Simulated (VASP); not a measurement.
# CeO (Fm-3m) in VASP: notebook

The runs below take CeO through single point, with PBE.

Program: VASP 6.6.1. These are calculated values, not measurements. Logs are shortened: lines on timing, memory, paths and dates and some standing lists are left out, and cuts for length are marked.

## Step 1: The structure

It takes space group Fm-3m (No. 225, cubic). Conventional cell: a = 4.966 Å, b = 4.966 Å, c = 4.966 Å, α = 90.00°, β = 90.00°, γ = 90.00°. Ce (site symmetry m-3m) is surrounded by 6 O at 2.48 Å. O (site symmetry m-3m) is surrounded by 6 Ce at 2.48 Å.

The cell comes from a database or a generator and needn't be the stable form of this composition.

## Step 2: Single point, PBE, collinear spin, ferromagnetic start

The input, INCAR:

```
ADDGRID = False
ALGO = Normal
EDIFF = 1E-6
ENCUT = 300
GGA = PE
ISIF = 2
ISMEAR = 0
ISPIN = 2
LASPH = True
LCHARG = False
LMAXMIX = 6
LORBIT = 11
LREAL = False
LWAVE = False
MAGMOM = 1 0
NELM = 100
PREC = Accurate
SIGMA = 0.05
```

The input, KPOINTS:

```
k-points
0
Gamma
  5 5 5
```

The input, POSCAR:

```
CeO
1.0
    0.0000000000      2.4831414422      2.4831414422
    2.4831414422      0.0000000000      2.4831414422
    2.4831414422      2.4831414422      0.0000000000
Ce O
1 1
Direct
    0.0000000000      0.0000000000      0.0000000000
    0.5000000000      0.5000000000      0.5000000000
```

Potentials or basis: VASP PAW PBE potentials, release 64 (Ce, O_s).

The run is started by

```bash
$ cat potpaw_PBE.64/Ce/POTCAR potpaw_PBE.64/O_s/POTCAR > POTCAR
$ mpirun -np 1 vasp_std > vasp.out
```

OUTCAR:

```text
EDIFF = 1E-6
   ENCUT = 300
   GGA = PE
   ISIF = 2
   ISMEAR = 0
   ISPIN = 2
   LASPH = True
   LORBIT = 11
   LREAL = False
   NELM = 100
   PREC = Accurate

 Found     10 irreducible k-points:

 Following reciprocal coordinates:
            Coordinates               Weight
  0.000000  0.000000  0.000000      1.000000
  0.200000  0.000000  0.000000      8.000000
  0.400000  0.000000  0.000000      8.000000
  0.200000  0.200000  0.000000      6.000000
  0.400000  0.200000  0.000000     24.000000
 -0.400000  0.200000  0.000000     24.000000
   k-points           NKPTS =     10   k-points in BZ     NKDIM =     10   number of bands    NBANDS=     14
   number of dos      NEDOS =    301   number of ions     NIONS =      2
   total plane-waves  NPLWV =   8000
   dimension x,y,z NGX =    20 NGY =   20 NGZ =   20
   dimension x,y,z NGXF=    40 NGYF=   40 NGZF=   40
   ions per type =               1   1
   NGX,Y,Z   is equivalent  to a cutoff of   9.47,  9.47,  9.47 a.u.
   NGXF,Y,Z  is equivalent  to a cutoff of  18.94, 18.94, 18.94 a.u.
 SYSTEM =  unknown system
   PREC   = accura    normal or accurate (medium, high low for compatibility)
   ISTART =      0    job   : 0-new  1-cont  2-samecut
   ICHARG =      2    charge: 1-file 2-atom 10-const
   ISPIN  =      2    spin polarized calculation?
   LNONCOLLINEAR =      F non collinear calculations
   LSORBIT =      F    spin-orbit coupling
   LASPH  =      T    aspherical Exc in radial PAW
   ENCUT  =  300.0 eV  22.05 Ry    4.70 a.u.   4.96  4.96  4.96*2*pi/ulx,y,z
   NELM   =    100;   NELMIN=  2; NELMDL= -5     # of ELM steps
   EDIFF  = 0.1E-05   stopping-criterion for ELM
   LREAL  =      F    real-space projection
   EDIFFG = 0.1E-04   stopping-criterion for IOM
   NSW    =      0    number of steps for IOM
   IBRION =     -1    ionic relax: 0-MD 1-quasi-New 2-CG
   NFREE  =      0    steps in history (QN), initial steepest desc. (CG)
   ISIF   =      2    stress and relaxation
   ISYM   =      2    0-nonsym 1-usesym 2-fastsym
   POTIM  = 0.5000    time-step for ionic-motion
   TEBEG  =    0.0;   TEEND  =   0.0 temperature during run
   PSTRESS=    0.0 pullay stress
   NELECT =      18.0000    total number of electrons
   NUPDOWN=      -1.0000    fix difference up-down
   EMIN   =  10.00;   EMAX   =-10.00  energy-range for DOS
   EFERMI =   0.00;   METHOD = LEGACY
   ISMEAR =     0;   SIGMA  =   0.05  broadening in eV -4-tet -1-fermi 0-gaus
   EFERMI_NEDOS =   21; number of points for ismear=-14 and -15
   IALGO  =     38    algorithm
   IMIX   =      4    mixing-type and parameters
     AMIX     =   0.40;   BMIX     =  1.00
     AMIX_MAG =   1.60;   BMIX_MAG =  1.00
  volume/ion in A,a.u.               =      15.31       103.32
  Fermi-wavevector in a.u.,A,eV,Ry     =   1.371369  2.591511 25.587823  1.880652
  Thomas-Fermi vector in A             =   2.497072
   LORBIT       =     11    0 simple, 1 ext, 2 COOP (PROOUT), +10 PAW based schemes
   GGA     = PE    functional components
   LHFCALC =     F    Hartree Fock is set to
   AEXX    =    0.0000 exact exchange contribution
[... 36 lines left out ...]
      5      -6.5295      1.00000
      6       5.5492      1.00000
      7       5.5492      1.00000
      8       5.5492      1.00000
      9       9.9952      1.00000
     10      11.1221      0.00000
     11      11.1221      0.00000
     12      11.1222      0.00000
     13      11.2612      0.00000
     14      11.2612      0.00000
[... 71 lines left out ...]
      1     -24.3009      1.00000
      2     -10.8975      1.00000
      3      -7.4604      1.00000
      4      -6.8315      1.00000
      5      -5.9400      1.00000
      6       4.1958      1.00000
      7       4.4918      1.00000
      8       5.3252      1.00000
      9      10.2688      0.99988
     10      10.3614      0.85491
     11      10.5484      0.00001
     12      10.7619      0.00000
     13      10.8570      0.00000
     14      10.9206      0.00000

 [... further k-points ...]

 spin component 2

 k-point     1 :       0.0000    0.0000    0.0000
  band No.  band energies     occupation
      1     -24.5328      1.00000
      2      -9.0800      1.00000
      3      -6.3448      1.00000
      4      -6.3448      1.00000
      5      -6.3448      1.00000
      6       5.5630      1.00000
      7       5.5630      1.00000
      8       5.5630      1.00000
      9      10.3230      0.98393
     10      11.3747      0.00000
     11      11.3747      0.00000
     12      11.3800      0.00000
     13      11.3800      0.00000
     14      11.3800      0.00000
[... 71 lines left out ...]
      1     -24.0754      1.00000
      2     -10.8508      1.00000
      3      -7.2872      1.00000
      4      -6.6479      1.00000
      5      -5.8263      1.00000
      6       4.2274      1.00000
      7       4.5007      1.00000
      8       5.3463      1.00000
      9      10.5552      0.00000
     10      10.6416      0.00000
     11      10.7899      0.00000
     12      11.0483      0.00000
     13      11.1795      0.00000
     14      11.2699      0.00000

 [... further k-points ...]

------------------------ aborting loop because EDIFF is reached ----------------------------------------

  FORCE on cell =-STRESS in cart. coord.  units (eV):
  Direction    XX          YY          ZZ          XY          YZ          ZX
  --------------------------------------------------------------------------------------
  -------------------------------------------------------------------------------------
  Total        0.2256113      0.2256113      0.2256113      0.0000000     -0.0000000     -0.0000000
  in kB       11.8042152     11.8042152     11.8042152      0.0000000     -0.0000000     -0.0000000
  external PRESSURE =      11.8042152 kB  Pullay stress =       0.0000000 kB

 VOLUME and BASIS-vectors are now :
 -----------------------------------------------------------------------------
  energy-cutoff  :      300.00
  volume of cell :       30.62
      direct lattice vectors                 reciprocal lattice vectors
     0.000000000  2.483141442  2.483141442    -0.201357841  0.201357841  0.201357841
     2.483141442  0.000000000  2.483141442     0.201357841 -0.201357841  0.201357841
     2.483141442  2.483141442  0.000000000     0.201357841  0.201357841 -0.201357841

 POSITION                                       TOTAL-FORCE (eV/Angst)
 -----------------------------------------------------------------------------------
      0.00000      0.00000      0.00000         0.000000      0.000000     -0.000000
      2.48314      2.48314      2.48314         0.000000      0.000000      0.000000
 -----------------------------------------------------------------------------------
    total drift:                                0.000000     -0.000000      0.000000

  FREE ENERGIE OF THE ION-ELECTRON SYSTEM (eV)
  ---------------------------------------------------
  free  energy   TOTEN  =       -16.6479581661 eV

  energy  without entropy=      -16.6435244917  energy(sigma->0) =      -16.64574133

 total charge

# of ion       s       p       d       f       tot
--------------------------------------------------
    1        1.989   5.731   0.974   1.115   9.809
    2        1.786   4.111   0.000   0.000   5.898
--------------------------------------------------
tot          3.775   9.842   0.974   1.115  15.706

 magnetization (x)

# of ion       s       p       d       f       tot
--------------------------------------------------
    1       -0.001   0.002   0.019   0.442   0.463
    2       -0.000  -0.015   0.000   0.000  -0.015
--------------------------------------------------
tot         -0.001  -0.013   0.019   0.442   0.448
```

OSZICAR:

```text
N       E                     dE             d eps       ncg     rms          rms(c)
DAV:   1     0.126731907859E+03    0.12673E+03   -0.54645E+03   560   0.107E+03
DAV:   2    -0.661161926190E+01   -0.13334E+03   -0.12760E+03   784   0.237E+02
DAV:   3    -0.177605454345E+02   -0.11149E+02   -0.10394E+02   796   0.789E+01
DAV:   4    -0.183786206065E+02   -0.61808E+00   -0.39294E+00   898   0.131E+01
DAV:   5    -0.184058772610E+02   -0.27257E-01   -0.27243E-01   882   0.263E+00    0.195E+01
DAV:   6    -0.175371068336E+02    0.86877E+00   -0.35980E+01   840   0.417E+01    0.191E+01
DAV:   7    -0.166627113660E+02    0.87440E+00   -0.10151E+01   904   0.275E+01    0.125E+01
DAV:   8    -0.166539996375E+02    0.87117E-02   -0.50610E-01   736   0.597E+00    0.273E+00
DAV:   9    -0.166478237381E+02    0.61759E-02   -0.64118E-02  1042   0.182E+00    0.569E-01
DAV:  10    -0.166478169087E+02    0.68293E-05   -0.54824E-03   756   0.559E-01    0.350E-01
DAV:  11    -0.166480159621E+02   -0.19905E-03   -0.15115E-03   864   0.244E-01    0.131E-01
DAV:  12    -0.166479689198E+02    0.47042E-04   -0.57500E-04   950   0.151E-01    0.510E-02
DAV:  13    -0.166479562426E+02    0.12677E-04   -0.35260E-05   902   0.396E-02    0.187E-02
DAV:  14    -0.166479586629E+02   -0.24203E-05   -0.23429E-06   614   0.144E-02    0.848E-03
DAV:  15    -0.166479581661E+02    0.49679E-06   -0.55205E-07   442   0.759E-03
   1 F= -.16647958E+02 E0= -.16645741E+02  d E =-.443367E-02  mag=     0.5079
```

stdout:

```text
POSCAR found type information on POSCAR CeO
 POSCAR found :  2 types and       2 ions
 scaLAPACK will be used
 LDA part: xc-table for (Slater+PW92), standard interpolation
 POSCAR, INCAR and KPOINTS ok, starting setup
 FFT: planning ... GRIDC
 FFT: planning ... GRID_SOFT
 FFT: planning ... GRID
 WAVECAR not read
 entering main loop
```

Wall time 7.2 s (1 thread of AMD EPYC 9R45 (Zen 5), shared host); peak memory 0.11 GiB.

The run converged, but some of its settings lie outside the range that counts as converged, so its numbers aren't taken as properties of the crystal.

What came out:

```
Free energy                                           : -16.6480 eV
Band gap on the k mesh                                : none (metal or under the smearing width)
Net moment                                            : 0.51 μB per cell
Site moments                                          : Ce +0.46; O -0.01 μB
Valence electrons inside the program's atomic spheres : Ce 9.81; O 5.90
```

Caveat: the k mesh is coarse (spacing up to 0.44 Å⁻¹), so the values aren't converged; the cutoff is under 1.25 times the usual one of these potentials, so pressure, stress and relaxed cells hold a basis-set (Pulay) error; the magnetic or orbital state may not be the lowest; spin-orbit coupling is left out, which moves the levels of the heavy elements; without U or exact exchange the f levels are misplaced, which can close gaps and shift moments and volumes.

## Step 3: Single point, PBE, collinear spin, ferromagnetic start

INCAR, as its differences from that of step 2:

```diff
@@ -3,3 +3,3 @@
 EDIFF = 1E-6
-ENCUT = 300
+ENCUT = 400
 GGA = PE
```

KPOINTS is that of step 2.

POSCAR is that of step 2.

Potentials or basis: VASP PAW PBE potentials, release 64 (Ce, O_s).

The run is started by

```bash
$ cat potpaw_PBE.64/Ce/POTCAR potpaw_PBE.64/O_s/POTCAR > POTCAR
$ mpirun -np 1 vasp_std > vasp.out
```

OUTCAR:

```text
EDIFF = 1E-6
   ENCUT = 400
   GGA = PE
   ISIF = 2
   ISMEAR = 0
   ISPIN = 2
   LASPH = True
   LORBIT = 11
   LREAL = False
   NELM = 100
   PREC = Accurate

 Found     10 irreducible k-points:

 Following reciprocal coordinates:
            Coordinates               Weight
  0.000000  0.000000  0.000000      1.000000
  0.200000  0.000000  0.000000      8.000000
  0.400000  0.000000  0.000000      8.000000
  0.200000  0.200000  0.000000      6.000000
[... 296 lines left out ...]
  external PRESSURE =      20.0297531 kB  Pullay stress =       0.0000000 kB

 VOLUME and BASIS-vectors are now :
 -----------------------------------------------------------------------------
  energy-cutoff  :      400.00
  volume of cell :       30.62
      direct lattice vectors                 reciprocal lattice vectors
     0.000000000  2.483141442  2.483141442    -0.201357841  0.201357841  0.201357841
     2.483141442  0.000000000  2.483141442     0.201357841 -0.201357841  0.201357841
     2.483141442  2.483141442  0.000000000     0.201357841  0.201357841 -0.201357841

 POSITION                                       TOTAL-FORCE (eV/Angst)
 -----------------------------------------------------------------------------------
      0.00000      0.00000      0.00000        -0.000000     -0.000000     -0.000000
      2.48314      2.48314      2.48314         0.000000      0.000000      0.000000
 -----------------------------------------------------------------------------------
    total drift:                                0.000000     -0.000000      0.000000

  FREE ENERGIE OF THE ION-ELECTRON SYSTEM (eV)
  ---------------------------------------------------
  free  energy   TOTEN  =       -16.6459194919 eV

  energy  without entropy=      -16.6414793221  energy(sigma->0) =      -16.64369941

 total charge

# of ion       s       p       d       f       tot
--------------------------------------------------
    1        2.001   5.728   0.971   1.118   9.818
    2        1.787   4.110   0.000   0.000   5.897
--------------------------------------------------
tot          3.788   9.838   0.971   1.118  15.715

 magnetization (x)

# of ion       s       p       d       f       tot
--------------------------------------------------
    1       -0.001   0.002   0.019   0.443   0.463
    2       -0.000  -0.015   0.000   0.000  -0.015
--------------------------------------------------
tot         -0.001  -0.013   0.019   0.443   0.448
```

stdout:

```text
POSCAR found type information on POSCAR CeO
 POSCAR found :  2 types and       2 ions
 scaLAPACK will be used
 LDA part: xc-table for (Slater+PW92), standard interpolation
 POSCAR, INCAR and KPOINTS ok, starting setup
 FFT: planning ... GRIDC
 FFT: planning ... GRID_SOFT
 FFT: planning ... GRID
 WAVECAR not read
 entering main loop
```

It took 9 s on 1 thread of AMD EPYC 9R45 (Zen 5), shared host; peak memory 0.12 GiB.

These settings aren't checked as converged: the numbers below hold their error.

Results:

```
Free energy                                           : -16.6459 eV
Pressure                                              : 2.0 GPa
Band gap on the k mesh                                : none (metal or under the smearing width)
Net moment                                            : 0.51 μB per cell
Site moments                                          : Ce +0.46; O -0.01 μB
Valence electrons inside the program's atomic spheres : Ce 9.82; O 5.90
```

Caveat: the k mesh is coarse (spacing up to 0.44 Å⁻¹), so the values aren't converged; the magnetic or orbital state may not be the lowest; spin-orbit coupling is left out, which moves the levels of the heavy elements; without U or exact exchange the f levels are misplaced, which can close gaps and shift moments and volumes.

## Step 4: Single point, PBE, collinear spin, ferromagnetic start

INCAR, as its differences from that of step 3:

```diff
@@ -3,3 +3,3 @@
 EDIFF = 1E-6
-ENCUT = 400
+ENCUT = 450
 GGA = PE
```

KPOINTS is that of step 3.

POSCAR is that of step 3.

The run is started by

```bash
$ cat potpaw_PBE.64/Ce/POTCAR potpaw_PBE.64/O_s/POTCAR > POTCAR
$ mpirun -np 1 vasp_std > vasp.out
```

Wall time 9 s (1 thread of AMD EPYC 9R45 (Zen 5), shared host); peak memory 0.13 GiB.

These settings aren't checked as converged: the numbers below hold their error.

What came out:

```yaml
Free_energy: -16.6465 eV
Pressure: 2.0 GPa
Band_gap_on_the_k_mesh: none (metal or under the smearing width)
Net_moment: 0.51 μB per cell
Site_moments: Ce +0.46; O -0.01 μB
Valence_electrons_inside_the_program's_atomic_spheres: Ce 9.83; O 5.91
```

Caveat: the k mesh is coarse (spacing up to 0.44 Å⁻¹), so the values aren't converged; the magnetic or orbital state may not be the lowest; spin-orbit coupling is left out, which moves the levels of the heavy elements; without U or exact exchange the f levels are misplaced, which can close gaps and shift moments and volumes.

## Step 5: Single point, PBE, collinear spin, ferromagnetic start

INCAR, as its differences from that of step 4:

```diff
@@ -3,3 +3,3 @@
 EDIFF = 1E-6
-ENCUT = 450
+ENCUT = 550
 GGA = PE
```

KPOINTS is that of step 4.

POSCAR is that of step 4.

The run is started by

```bash
$ cat potpaw_PBE.64/Ce/POTCAR potpaw_PBE.64/O_s/POTCAR > POTCAR
$ mpirun -np 1 vasp_std > vasp.out
```

It took 12 s on 1 thread of AMD EPYC 9R45 (Zen 5), shared host; peak memory 0.15 GiB.

These settings aren't checked as converged: the numbers below hold their error.

Results:

| Item | Value |
| --- | --- |
| Free energy | -16.6482 eV |
| Pressure | 2.4 GPa |
| Band gap on the k mesh | none (metal or under the smearing width) |
| Net moment | 0.51 μB per cell |
| Site moments | Ce +0.46; O -0.01 μB |
| Valence electrons inside the program's atomic spheres | Ce 9.84; O 5.91 |

Caveat: the k mesh is coarse (spacing up to 0.44 Å⁻¹), so the values aren't converged; the magnetic or orbital state may not be the lowest; spin-orbit coupling is left out, which moves the levels of the heavy elements; without U or exact exchange the f levels are misplaced, which can close gaps and shift moments and volumes.

## Step 6: Single point, PBE, collinear spin, ferromagnetic start

INCAR, as its differences from that of step 5:

```diff
@@ -3,3 +3,3 @@
 EDIFF = 1E-6
-ENCUT = 550
+ENCUT = 250
 GGA = PE
```

The input, KPOINTS:

```
k-points
0
Gamma
  8 8 8
```

POSCAR is that of step 5.

Potentials or basis: VASP PAW PBE potentials, release 64 (Ce, O_s).

The run is started by

```bash
$ cat potpaw_PBE.64/Ce/POTCAR potpaw_PBE.64/O_s/POTCAR > POTCAR
$ mpirun -np 1 vasp_std > vasp.out
```

It took 15 s on 1 thread of AMD EPYC 9R45 (Zen 5), shared host; peak memory 0.1 GiB.

The run converged, but a check on its numbers failed (symmetry, net force, bounds or a known fault of this set-up), so they aren't taken as properties of the crystal.

Caveat: the cutoff lies under the usual one of these potentials, so the numbers hold a large basis-set error; the magnetic or orbital state may not be the lowest; spin-orbit coupling is left out, which moves the levels of the heavy elements; without U or exact exchange the f levels are misplaced, which can close gaps and shift moments and volumes.
